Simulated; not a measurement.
Theory: DFT PBE, scalar-relativistic, plane waves, PAW. All cells share a 420 eV cutoff and Γ-centred k meshes spaced at most about 0.3 Å⁻¹ (about 0.25 or finer for metals, 2π included). No spin polarisation.

Each guess is relaxed in cell and atoms at zero pressure, on a coarse mesh first where it starts far from rest and then on a converged one. The steps can't lower the symmetry of the start, but it can rise. Energies are static (0 K, no zero-point motion).

This guess for PdS2 isn't its lowest structure:

```
Pd S
1.0
     2.79126    0.00000    0.00000
    -1.39563    2.41730    0.00000
     0.00000    0.00000   12.26409
Pd S
1 2
Cartesian
  1.3956 0.8058 6.1320
  0.0000 0.0000 7.4249
  0.0000 0.0000 4.8392
```

**Question.** Where does the relaxation end?

**Answer.** P-6m2 at 27.6 Å³/atom → P-6m2 at 25.7 Å³/atom. Conventional cell: a = 3.905 Å, c = 5.828 Å. Around Pd lie 6 S at 2.48 Å; S has 1 S at 2.08 Å and 3 Pd at 2.48 Å.

```cif
data_structure
_symmetry_space_group_name_H-M 'P-6m2'
_symmetry_Int_Tables_number 187
_cell_length_a 3.9048
_cell_length_b 3.9048
_cell_length_c 5.8285
_cell_angle_alpha 90.000
_cell_angle_beta 90.000
_cell_angle_gamma 120.000
_cell_volume 76.96
loop_
_atom_site_label
_atom_site_type_symbol
_atom_site_symmetry_multiplicity
_atom_site_Wyckoff_symbol
_atom_site_fract_x
_atom_site_fract_y
_atom_site_fract_z
_atom_site_occupancy
Pd1 Pd 1 f 0.66667 0.33333 0.50000 1
S1 S 2 g 0.00000 0.00000 0.67874 1
```

**Question.** How far does this end lie above the lowest form of PdS2 relaxed in the same way, and what is that form?

**Answer.** It lies 0.35 eV/atom above the lowest of the 3 forms computed, a structure that the Crystallography Open Database (COD) lists. Space group Pbca (No. 61), orthorhombic, a = 5.492 Å, b = 5.586 Å, c = 8.806 Å. Around Pd lie 4 S at 2.33–2.34 Å; S is surrounded by 1 S at 2.11 Å and 2 Pd at 2.33–2.34 Å. That form has 22.5 Å³/atom and a gap of 0.73 eV on its mesh; the guess's end has none. Counting S atoms around Pd (those within 1.25 times the shortest such distance or 1.15 times the sum of covalent radii), the guess's end has Pd 6 and the lowest form has Pd 4. The guess's end and the lowest form both hold S–S pairs.

Weakly bound directions are ill-defined at this level, which has no dispersion term (Pbca, P-6m2), and this can change margins and order among such cells. Kohn–Sham gaps at this level usually fall short of measured ones. Some types were kept out of the candidates beforehand, so the set may lack a known form.
